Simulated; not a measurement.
# C: a faulty run and its cure

Someone meant to compute C with r2SCAN, plane waves and PAW and wrote this input.

```yaml
crystal:
  lattice:
    - [1.22804797, -2.12706182, 0.0]
    - [1.22804797, 2.12706182, 0.0]
    - [0.0, 0.0, 7.17326776]
  atoms:
    - { symbol: C, position: [0.08337946, 0.91662054, 0.7531376] }
    - { symbol: C, position: [0.58337946, 0.41662054, 0.2468624] }
    - { symbol: C, position: [0.91662054, 0.08337946, 0.2468624] }
    - { symbol: C, position: [0.41662054, 0.58337946, 0.7531376] }
basis:
  ecutwfc: 500
kpoints:
  mp_grid: { grid: [18, 18, 6] }
hamiltonian:
  xc: r2scan
scf:
  occupations: { method: gaussian, width: 0.1 }
  max_iter: 3
output:
  forces: true
  stress: true
  eigenvalues: true
```

Command:

```bash
dft run input.yaml --threads 1 --pin off --max-ram 2560MiB --backend cpu --events-out ev --progress --plain --runs-dir out
```

From the log (HF is the Harris–Foulkes energy, dr2 the density residual in eV):

```text
Pseudopotential: C, paw, valence charge 4, recommended cutoff 500 eV (meta_gga)
Crystal: 4 atoms, lattice volume = 37.475 Å³
Basis set: ecut = 500 eV, 957 PW (Γ), exchange–correlation on 72×72×216 points (64 copies of the dense FFT grid, shifted against one another)
Bands: 12, of which v1, the nominal top of the filled ones, is band 8 counted from 1 (7 counted from 0)
Symmetry: 8 space group operations
Space group: Cmme (ITA 67), of the structure as read, at distance tolerance 3.3e-5 Å
k-points: 364 of 1944
PAW frozen core: C, regenerated for the run's functional (the file was generated under x = pbe(κ = 0.804, μ = 0.2195), c = pbe(β = 0.0667))
Initial density: superposition of atomic densities, corrected by the library's trained network
SCF iter   1: HF=-1006.592830 eV  Δρ=7.53e-3  dr2=5.82e-3  dr2_τ=8.25e-1
SCF iter   2: HF=-1006.668772 eV  Δρ=5.29e-3  dr2=3.08e-3  dr2_τ=1.38e-4
SCF iter   3: HF=-1006.668944 eV  Δρ=1.44e-3  dr2=4.74e-4  dr2_τ=1.10e-4
Error: did not converge after 3 iterations: dr2 = 4.74e-4 (threshold 1.00e-7), under the density mixer `msr1`, which `scf.mixing.algorithm: auto` chose by the deck's other keys (type `scf.mixing.algorithm: msr1` to keep it); raise `scf.max_iter`, which need not help a stalled SCF …
```

Question: Why did this happen?

Answer: The fault is too few SCF iterations allowed. The limit came before the density residual met its threshold. The cure is a higher or no limit.

Mended input, as a difference:

```diff
 scf:
-  max_iter: 3
```

The mended run converges, with a pressure of -0.12 GPa, a gap on the mesh of 0.03 eV.

Time of the mended run: 11 s on 1 thread of Intel(R) Xeon(R) 6975P-C (Granite Rapids), on a shared host, peak memory 0.55 GiB.

This form isn't the element's structure at ambient conditions.